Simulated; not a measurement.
CsBr (started from an entry of an open crystallographic database), relaxed with r2SCAN, was run under altered settings. All numbers are computed, without spin polarisation but where a row says otherwise.

```
CELL_PARAMETERS angstrom
4.31960 0.00000 0.00000
0.00000 4.31960 0.00000
0.00000 0.00000 4.31960
ATOMIC_POSITIONS crystal
Cs 0.00000 0.00000 0.00000
Br 0.50000 0.50000 0.50000
```

The base run's other keys:
```yaml
kpoints:
  mp_grid: { grid: [4, 4, 4] }
hamiltonian:
  xc: hse06
scf:
  occupations: { method: fixed }
  n_extra_bands: 4
```

It takes 11 iterations with 1575 plane waves at 420 eV and 10 k points, and leaves a mean stress of +0.39 GPa. The gap over this mesh is 5.611 eV.

Outcomes, with energy and stress as changes against the base:
```
                                     setting            outcome  ΔF (meV/atom)  Δ mean stress (GPa)  gap on the mesh (eV)  iterations
PBE hybrid, exx coeff -0.2, omega 0.2078 1/Å            refused              –                    –                     –           –
    PBE hybrid, exx coeff 1.5, omega 0.3 1/Å            refused              –                    –                     –           –
 PBE hybrid, exx coeff 0.5, omega 0.2078 1/Å          converged              –                 -0.3                 6.829          16
    PBE hybrid, exx coeff 0.1, omega 0.1 1/Å          converged              –                 +0.2                 5.033           9
                          basis.ecutwfc: 200  converged, warned           +502                 +0.1                 5.757          10
             kpoints.mp_grid.grid: [2, 4, 6]  converged, warned          +18.3                 +0.2                 5.601          11
```
A dash marks a value that wasn't obtained or can't be compared. Stress is positive in compression. Its mean hides that meshes of lower symmetry stress the axes unequally.

- PBE hybrid, exx coeff -0.2, omega 0.2078 1/Å. The program doesn't start. Error: invalid value for `hamiltonian.xc.exx.coeff`: must be finite and in (0, 1]; got -0.2
- PBE hybrid, exx coeff 1.5, omega 0.3 1/Å. The program doesn't start. Error: invalid value for `hamiltonian.xc.exx.coeff`: must be finite and in (0, 1]; got 1.5
- PBE hybrid, exx coeff 0.5, omega 0.2078 1/Å. That is 50 % exact exchange, screened with ω = 0.2078 1/Å, against HSE06's 25 % screened at 0.208 1/Å. The mean stress moves by -0.3 GPa and the gap on the mesh by +1.218 eV (to 6.829). Totals of different functionals aren't comparable.
- PBE hybrid, exx coeff 0.1, omega 0.1 1/Å. That is 10 % exact exchange, screened with ω = 0.1 1/Å, against HSE06's 25 % screened at 0.208 1/Å. The mean stress moves by +0.2 GPa and the gap on the mesh by -0.578 eV (to 5.033). Totals of different functionals aren't comparable. The program warns that on this mesh the truncation of the exchange isn't bounded, so part of the change can be an error of the mesh.
- basis.ecutwfc: 200. 485 plane waves in place of 1575. The free energy moves by +502 meV an atom, the mean stress by +0.1 GPa and the gap on the mesh by +0.146 eV (to 5.757). The basis is too small: these are errors of the cutoff. Warned: cutoff below recommended.
- kpoints.mp_grid.grid: [2, 4, 6]. The free energy moves by +18.3 meV an atom, the mean stress by +0.2 GPa (single components by up to 0.8) and the gap on the mesh by -0.010 eV (to 5.601). The mesh breaks the crystal's symmetry, so the stress, and any force that symmetry no longer fixes, lose it too. The mesh is too coarse. Warned: symmetry narrowed by mesh.

Spin-orbit coupling is left out.

The program warns that its thresholds are loose for a hybrid's stress.

The meshes of the hybrids are coarse, so their gaps aren't converged to the digits shown.
